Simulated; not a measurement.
LiPb:

```
Pb Li
1.0
     2.49350    1.43962    2.06267
    -2.49350    1.43962    2.06267
     0.00000   -2.87925    2.06267
Pb Li
1 1
Direct
  0.00000 0.00000 0.00000
  0.50000 0.50000 0.50000
```

- Program: an electronic-structure code
- Task: relaxation of cell and atoms
- Functional: BLYP
- Potentials or basis: all-electron LAPW, scalar-relativistic
- Basis error allowed: 0.001 eV/atom
- k mesh: 8 × 8 × 8
- Occupations: fermi-dirac, width 0.05 eV
- Spin: no spin polarisation

At the start: volume 22.21 Å³/atom.

Question: How do energy, volume and symmetry change on relaxing?

Answer: Over 7 steps the energy falls by 17.2 meV/atom and the volume is 24.23 Å³/atom (+9.1 %); space group Pm-3m (No. 221, to 0.05 Å).

The path:
```tsv
step	energy change (eV)	largest force (eV/Å)	volume (Å³)
1	0.0000	0.0000	44.43
2	-0.0331	0.0000	49.29
3	-0.0342	0.0000	48.60
4	-0.0343	0.0000	48.48
5	-0.0343	0.0000	48.45
6	-0.0343	0.0000	48.46
7	-0.0343	0.0000	48.46
```

Final structure:
```
Pb Li
1.0
     2.57737    1.48805    2.10600
    -2.57737    1.48805    2.10600
     0.00000   -2.97609    2.10600
Pb Li
1 1
Direct
  0.00000 0.00000 0.00000
  0.50000 0.50000 0.50000
```

Timing: the BLYP cell relaxation behind this (2 atoms in its input) needed 42 s on one thread of Arm Neoverse V2, with a peak memory of 0.32 GiB. Command: `dft run input.yaml --threads 1 --pin off --max-ram 3072MiB --backend cpu --events-out ev --progress --plain --runs-dir out`. The host was shared, so the time is rough. The program was a development build.
